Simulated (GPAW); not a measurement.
# CuS (Fm-3m) in GPAW: gruneisen with M06-L

Aim: the gruneisen of CuS with M06-L.

All numbers are computed with GPAW 26.7.0; they aren't measurements. Logs are shortened: lines on timing, memory, paths and dates and some standing lists are left out, and cuts for length are marked. The log counts tension as positive stress, the text compression.

### Step 1. The structure

The structure is cubic, space group Fm-3m (No. 225). The conventional cell has a = 4.880 Å, b = 4.880 Å, c = 4.880 Å, α = 90.00°, β = 90.00°, γ = 90.00°. Cu (site symmetry m-3m) has 6 S at 2.44 Å as nearest neighbours. S (site symmetry m-3m) is surrounded by 6 Cu at 2.44 Å.

Measurements of this composition are mostly on another form, of space group No. 194.

### Step 2. Gruneisen, M06-L

run.py reads:

```python
import json
import numpy as np
from ase import Atoms
from ase.constraints import FixSymmetry
from ase.filters import FrechetCellFilter
from ase.io import write
from ase.optimize import BFGS
from phonopy import Phonopy
from phonopy.structure.atoms import PhonopyAtoms
from gpaw import GPAW, PW

atoms = Atoms(['Cu', 'S'],
              cell=[[0.0, 2.439903, 2.439903],
                    [2.439903, 0.0, 2.439903],
                    [2.439903, 2.439903, 0.0]],
              scaled_positions=[[0.0, 0.0, 0.0],
                                [0.5, 0.5, 0.5]],
              pbc=True)

calc = GPAW(mode=PW(600),
            xc='M06-L',
            kpts={'size': (9, 9, 9), 'gamma': True},
            occupations={'name': 'fermi-dirac', 'width': 0.05},
            nbands=19,
            convergence={'density': 1e-06, 'eigenstates': 1e-09},
            maxiter=150,
            txt='gpaw.txt')
atoms.calc = calc
atoms.set_constraint(FixSymmetry(atoms))
BFGS(FrechetCellFilter(atoms), trajectory='relax.traj', logfile='-').run(fmax=0.005, steps=40)
atoms.set_constraint()
energy = atoms.get_potential_energy()
forces = atoms.get_forces()
stress = atoms.get_stress()
calc.write('gs.gpw')
write('result.traj', atoms)
print('Cell:', atoms.cell.cellpar().round(4))
print(atoms.get_scaled_positions().round(5))

def force_constants(scale):
    unit = PhonopyAtoms(symbols=atoms.get_chemical_symbols(), cell=atoms.cell[:] * scale**(1 / 3),
                        scaled_positions=atoms.get_scaled_positions())
    ph = Phonopy(unit, supercell_matrix=np.diag([1, 1, 1]), primitive_matrix=np.eye(3), symprec=1e-4)
    ph.generate_displacements(distance=0.03)
    forces = []
    for i, sc in enumerate(ph.supercells_with_displacements):
        a = Atoms(sc.symbols, cell=sc.cell, scaled_positions=sc.scaled_positions, pbc=True)
        c = GPAW(mode=PW(510),
                 xc='M06-L',
                 kpts={'size': (9, 9, 9), 'gamma': True},
                 occupations={'name': 'fermi-dirac', 'width': 0.05},
                 nbands=19,
                 convergence={'density': 1e-06, 'eigenstates': 1e-09},
                 maxiter=150,
                 txt=f'disp-{scale:.3f}-{i:02d}.txt')
        a.calc = c
        f = a.get_forces()
        forces.append(f - f.mean(axis=0))
        print(f'displacement {i}: drift', f.mean(axis=0).round(5), flush=True)
    ph.forces = forces
    ph.produce_force_constants()
    ph.symmetrize_force_constants()
    return ph

qpoints = [[0.0, 0.0, 0.0]]
results = {}
for scale in [0.99, 1.0, 1.01]:
    ph = force_constants(scale)
    ph.run_qpoints(qpoints)
    nu = ph.qpoints.frequencies * 33.35641  # THz to cm^-1
    results[f'{scale:.3f}'] = nu.tolist()
    for qp, f in zip(qpoints, nu):
        print(scale, np.round(qp, 4), f.round(2))

lo, mid, hi = (np.array(results[x]) for x in ('0.990', '1.000', '1.010'))
gamma = np.where(abs(mid) > 5, -(hi - lo) / (np.log(1.01 / 0.99) * np.where(abs(mid) > 5, mid, 1)), 0)
results['gamma'] = gamma.tolist()
print('Mode Grueneisen parameters:')
print(gamma.round(3))
json.dump(results, open('phonons.json', 'w'))
```

Potentials or basis: GPAW PAW data sets (gpaw-data 1.2.1), pw.

On the command line:

```bash
> OMP_NUM_THREADS=1 python run.py
```

gpaw.txt:

```text
__  _  _
 | _ |_)|_||  |
 |__||  | ||/\| - 26.7.0

Input parameters:
  mode=PW(ecut=600.0),
  convergence={'density': 1e-06, 'eigenstates': 1e-09},
  kpts=MonkhorstPack(size=(9, 9, 9), gamma=True),
  maxiter=150,
  nbands=19,
  occupations=Occupations(name='fermi-dirac', width=0.05),
  xc=XC(name='M06-L')

Diagonalizing LCAO Hamiltonian
Converting LCAO to pw mode

               S

       Cu

Atoms  # Å, Bohr magnetons
|   | symbol |        x |        y |        z |    initial magnetic moments |
|---|--------|----------|----------|----------|-----------------------------|
| 0 |     Cu | 0.000000 | 0.000000 | 0.000000 | ( 0.0000,  0.0000,  0.0000) |
| 1 |      S | 2.439903 | 2.439903 | 2.439903 | ( 0.0000,  0.0000,  0.0000) |
[... 186 lines left out ...]
convergence criteria:
- Maximum integral of absolute [dens]ity change: 1e-06 electrons / valence electron
- Maximum integral of absolute [eigenst]ate change: 1e-09 eV^2 / valence electron
- Maximum [total energy] change in last 3 cyles: 0.0005 eV / valence electron
maximum number of iterations: 150

SCF iterations
|iter     | |      energy | eigst |  dens |
|---------|-|-------------|-------|-------|
|iter:   1| |  -57.312109 | +2.48 |       |
|iter:   2| |  -15.097761 | +0.97 | -0.50 |
|iter:   3| |  -16.485219 | -0.59 | -1.29 |
|iter:   4| |  -16.429813 | -2.18 | -1.40 |
|iter:   5| |  -16.554709 | -1.83 | -1.46 |
|iter:   6| |  -16.584826 | -2.71 | -1.81 |
|iter:   7| |  -16.606572 | -2.53 | -1.98 |
|iter:   8| |  -16.610985 | -3.99 | -2.36 |
|iter:   9| |  -16.616616 | -3.59 | -2.42 |
|iter:  10| |  -16.616440c| -4.67 | -2.72 |
|iter:  11| |  -16.617569c| -4.18 | -2.83 |
|iter:  12| |  -16.617941c| -4.52 | -3.07 |
|iter:  13| |  -16.617951c| -5.23 | -3.44 |
|iter:  14| |  -16.617949c| -5.56 | -3.81 |
|iter:  15| |  -16.617944c| -6.46 | -4.04 |
|iter:  16| |  -16.617943c| -6.49 | -4.79 |
|iter:  17| |  -16.617943c| -8.51 | -5.02 |
|iter:  18| |  -16.617943c| -8.00 | -5.39 |
|iter:  19| |  -16.617943c| -9.39c| -5.71 |
|iter:  20| |  -16.617943c| -9.89c| -6.21c|

Converged in 20 steps
Energy contributions relative to reference atoms: (reference = -55879.071739)

Energy contributions:
  Kinetic:           4.452554
  Coulomb:          -3.962999
  Zero:             -0.544104
  External:          0.000000
  Xc:              -16.558617
  Entropy:          -0.009553
  Spinorbit:         0.000000
  ----------------------------
  Free energy:     -16.622719
  Extrapolated:    -16.617943
[... 30 lines left out ...]
Stress tensor  # eV/Ang^3
|         x |         y |         z |
|-----------|-----------|-----------|
| -0.004358 | -0.000000 | -0.000000 |
| -0.000000 | -0.004358 |  0.000000 |
| -0.000000 |  0.000000 | -0.004358 |

Forces  # eV/Ang
|        x |        y |       z |
|----------|----------|---------|
|  0.00000 | -0.00000 | 0.00000 |  # Cu   0
| -0.00000 |  0.00000 | 0.00000 |  # S    1

Interpolating wave functions to new cell

               S

       Cu

Atoms  # Å, Bohr magnetons
|   | symbol |        x |        y |        z |    initial magnetic moments |
|---|--------|----------|----------|----------|-----------------------------|
| 0 |     Cu | 0.000000 | 0.000000 | 0.000000 | ( 0.0000,  0.0000,  0.0000) |
| 1 |      S | 2.441007 | 2.441007 | 2.441007 | ( 0.0000,  0.0000,  0.0000) |
[... 186 lines left out ...]
convergence criteria:
- Maximum integral of absolute [dens]ity change: 1e-06 electrons / valence electron
- Maximum integral of absolute [eigenst]ate change: 1e-09 eV^2 / valence electron
- Maximum [total energy] change in last 3 cyles: 0.0005 eV / valence electron
maximum number of iterations: 150

SCF iterations
|iter     | |      energy | eigst |  dens |
|---------|-|-------------|-------|-------|
|iter:   1| |-1505269.412073 | +8.34 |       |
|iter:   2| |  -17.246354 | +2.70 | +0.02 |
|iter:   3| |  -17.884058 | +1.31 | -0.69 |
|iter:   4| |  -17.042100 | -0.99 | -1.05 |
|iter:   5| |  -16.524957 | -1.99 | -1.12 |
|iter:   6| |  -16.366857 | -2.15 | -1.26 |
|iter:   7| |  -16.367884 | -3.20 | -1.41 |
|iter:   8| |  -16.376017 | -2.26 | -1.44 |
|iter:   9| |  -16.408843 | -2.77 | -1.58 |
|iter:  10| |  -16.416152 | -3.72 | -1.61 |
|iter:  11| |  -16.421193 | -4.87 | -1.63 |
|iter:  12| |  -16.539908 | -1.72 | -1.65 |
|iter:  13| |  -16.597144 | -2.10 | -2.17 |
|iter:  14| |  -16.613432 | -2.55 | -2.66 |
|iter:  15| |  -16.618290 | -2.89 | -2.98 |
|iter:  16| |  -16.618284c| -4.39 | -3.23 |
|iter:  17| |  -16.618301c| -4.57 | -3.83 |
|iter:  18| |  -16.618288c| -5.83 | -4.18 |
|iter:  19| |  -16.618288c| -6.61 | -4.44 |
|iter:  20| |  -16.618288c| -7.11 | -4.84 |
|iter:  21| |  -16.618288c| -8.19 | -5.36 |
|iter:  22| |  -16.618288c| -9.40c| -5.90 |
|iter:  23| |  -16.618288c| -9.10c| -6.29c|

Converged in 23 steps
Energy contributions relative to reference atoms: (reference = -55879.071739)

Energy contributions:
  Kinetic:           4.378004
  Coulomb:          -3.907164
  Zero:             -0.544419
  External:          0.000000
  Xc:              -16.539923
  Entropy:          -0.009573
  Spinorbit:         0.000000
  ----------------------------
  Free energy:     -16.623075
  Extrapolated:    -16.618288
[... 30 lines left out ...]
Stress tensor  # eV/Ang^3
|         x |         y |         z |
|-----------|-----------|-----------|
| -0.003509 | -0.000000 |  0.000000 |
| -0.000000 | -0.003509 |  0.000000 |
|  0.000000 |  0.000000 | -0.003509 |

Forces  # eV/Ang
|        x |        y |        z |
|----------|----------|----------|
|  0.00000 | -0.00000 | -0.00000 |  # Cu   0
| -0.00000 |  0.00000 |  0.00000 |  # S    1

Interpolating wave functions to new cell

               S

       Cu

Atoms  # Å, Bohr magnetons
|   | symbol |        x |        y |        z |    initial magnetic moments |
|---|--------|----------|----------|----------|-----------------------------|
| 0 |     Cu | 0.000000 | 0.000000 | 0.000000 | ( 0.0000,  0.0000,  0.0000) |
| 1 |      S | 2.445603 | 2.445603 | 2.445603 | ( 0.0000,  0.0000,  0.0000) |
[... 186 lines left out ...]
convergence criteria:
- Maximum integral of absolute [dens]ity change: 1e-06 electrons / valence electron
- Maximum integral of absolute [eigenst]ate change: 1e-09 eV^2 / valence electron
- Maximum [total energy] change in last 3 cyles: 0.0005 eV / valence electron
maximum number of iterations: 150

SCF iterations
|iter     | |      energy | eigst |  dens |
|---------|-|-------------|-------|-------|
|iter:   1| |-2271.176898 | +5.71 |       |
|iter:   2| |   -9.972391 | +2.23 | -0.21 |
|iter:   3| |  -16.916076 | +0.85 | -0.73 |
|iter:   4| |  -16.985687 | -1.82 | -1.27 |
|iter:   5| |  -16.633187 | -2.28 | -1.28 |
|iter:   6| |  -16.587330 | -3.08 | -1.50 |
|iter:   7| |  -16.599501 | -3.83 | -1.57 |
|iter:   8| |  -16.566882 | -3.20 | -1.56 |
|iter:   9| |  -16.567776 | -2.42 | -1.65 |
|iter:  10| |  -16.559502c| -3.15 | -1.76 |
|iter:  11| |  -16.563189c| -4.27 | -1.88 |
|iter:  12| |  -16.576560 | -2.70 | -1.90 |
|iter:  13| |  -16.602210 | -2.44 | -2.21 |
|iter:  14| |  -16.620898 | -2.30 | -2.52 |
|iter:  15| |  -16.618794 | -3.29 | -2.95 |
|iter:  16| |  -16.618794c| -4.61 | -3.24 |
|iter:  17| |  -16.618880c| -4.38 | -3.56 |
|iter:  18| |  -16.618879c| -6.85 | -4.51 |
|iter:  19| |  -16.618879c| -7.02 | -4.81 |
|iter:  20| |  -16.618879c| -8.60 | -5.36 |
|iter:  21| |  -16.618879c| -8.84 | -5.60 |
|iter:  22| |  -16.618879c| -9.52c| -6.18c|
[... 45 lines left out ...]
Stress tensor  # eV/Ang^3
|         x |         y |         z |
|-----------|-----------|-----------|
| -0.000135 | -0.000000 | -0.000000 |
| -0.000000 | -0.000135 |  0.000000 |
| -0.000000 |  0.000000 | -0.000135 |

Forces  # eV/Ang
|       x |        y |        z |
|---------|----------|----------|
| 0.00000 |  0.00000 |  0.00000 |  # Cu   0
| 0.00000 | -0.00000 | -0.00000 |  # S    1

# Writing to gs.gpw (mode='')
```

Wall time 36 min (1 thread of Arm Neoverse V1, shared host); peak memory 0.85 GiB.

Results:

```
Free energy                            : -16.6237 eV
Relaxed volume                         : 14.63 Å³/atom
Relaxed cell                           : a = 3.459 Å, b = 3.459 Å, c = 3.459 Å, α = 60.00°, β = 60.00°, γ = 60.00°
Space group after relaxing (to 0.05 Å) : Fm-3m (No. 225)
Pressure after relaxing                : 0.0 GPa
Band gap on the k mesh                 : none (metal or under the smearing width)
Highest phonon frequency at Γ          : 179 cm⁻¹
```

Final structure:
```cif
data_structure
_symmetry_space_group_name_H-M 'P 1'
_symmetry_Int_Tables_number 1
_cell_length_a 3.4586
_cell_length_b 3.4586
_cell_length_c 3.4586
_cell_angle_alpha 60.000
_cell_angle_beta 60.000
_cell_angle_gamma 60.000
_cell_volume 29.25
loop_
_atom_site_label
_atom_site_type_symbol
_atom_site_fract_x
_atom_site_fract_y
_atom_site_fract_z
_atom_site_occupancy
Cu1 Cu 0.00000 0.00000 0.00000 1
S1 S 0.50000 0.50000 0.50000 1
```

Phonon frequencies in cm⁻¹ (negative: imaginary):
```
              q point        frequencies
(0.000, 0.000, 0.000)  0 0 0 179 179 179
```

Mode Grüneisen parameters of phonons at Γ, in order of frequency: 3.85, 3.85, 3.85

Caveat: with these Cu and Au data sets, volumes or pressures lay over 1.5 % or 2 GPa off other programs in two to four cells of ten; the cutoff is short for stress and forces, so pressures can be off by a GPa or more; the density grid can change from cell to cell, which puts small steps into energies and stress; the PAW data sets were made with another functional, which shifts forces and pressure a little; the run has no spin polarisation.
